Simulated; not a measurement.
# Ideal shear of a crystal plane in ZrO2

All numbers below come from an electronic-structure code, DFT PBE, scalar-relativistic, plane waves, PAW. Settings: plane waves to 420 eV, k-mesh 6×6×2 (Γ-centred), Gaussian smearing 0.05 eV. No spin polarisation. Energies are free energies at this smearing, counted from the undisturbed cell; pressure is positive in compression.

Zero of the scan (relaxed at this level; this form isn't the usual structure):

```
Zr O
1.0
    -3.62107    0.00000    0.00000
     0.00000   -3.62107    0.00000
     0.00000    0.00000   10.56492
Zr O
4 8
Direct
  0.00000 0.00000 0.79820
  0.00000 0.00000 0.29820
  0.50000 0.50000 0.04820
  0.50000 0.50000 0.54820
  0.00000 0.50000 0.89459
  0.00000 0.50000 0.39459
  0.00000 0.50000 0.14459
  0.00000 0.50000 0.64459
  0.50000 0.00000 0.95181
  0.50000 0.00000 0.45181
  0.50000 0.00000 0.20181
  0.50000 0.00000 0.70181
```

The cut lies on the cell's a–b face, a (0 0 1) plane (indices in the standard cell, whose axes needn't be the Cartesian ones shown) of area 13.11 Å², between layers 1.02 Å apart. Vector c is tilted by f times 1·a − 1·b (length 5.121 Å) with the atoms' Cartesian places fixed: one unrelaxed fault a cell. The traction is dγ/du, the slope of γ against the slip u in Å. Some rows repeat others by symmetry and weren't run.

| f | γ (mJ/m²) | traction (GPa) |
| --- | --- | --- |
| 0.0000 | 0 | 0.0 |
| 0.0833 | 595 | 28.9 |
| 0.1667 | 2384 | 50.2 |
| 0.2500 | 4243 | 30.1 |
| 0.3333 | 4834 | 2.2 |
| 0.4167 | 4974 | 8.2 |
| 0.5000 | 5326 | 0.0 |
| 0.5833 | 4974 | -8.2 |
| 0.6667 | 4834 | -2.2 |
| 0.7500 | 4243 | -30.1 |
| 0.8333 | 2384 | -50.2 |
| 0.9167 | 595 | -28.9 |

Question: Read off the first barrier and the stress needed to climb it, and compare with Frenkel's sinusoid.

Answer: The first sampled maximum lies at f = 0.500, a slip of 2.56 Å, with γ ≈ 5326 mJ/m², which stands in for the unstable fault energy γ_us, and the steepest sampled slope before it is 50.2 GPa. A sinusoid γ = γ_us sin²(πu/λ) with its maximum there has λ = 5.12 Å and a largest slope πγ_us/λ = 32.7 GPa (1 mJ/m² per Å = 0.01 GPa).

Question: Is there a metastable fault on this line?

Answer: Apart from points where γ returns to about zero, no local minimum shows among the samples, so at this sampling the line offers no fault for a dislocation to split on; a fault can still lie off the line.

The cut is rigid; relaxing the faces lowers these energies and usually the stresses.

Cost: 7 runs of about 2.8 core-minutes in all, on Arm Neoverse V2 (shared hosts).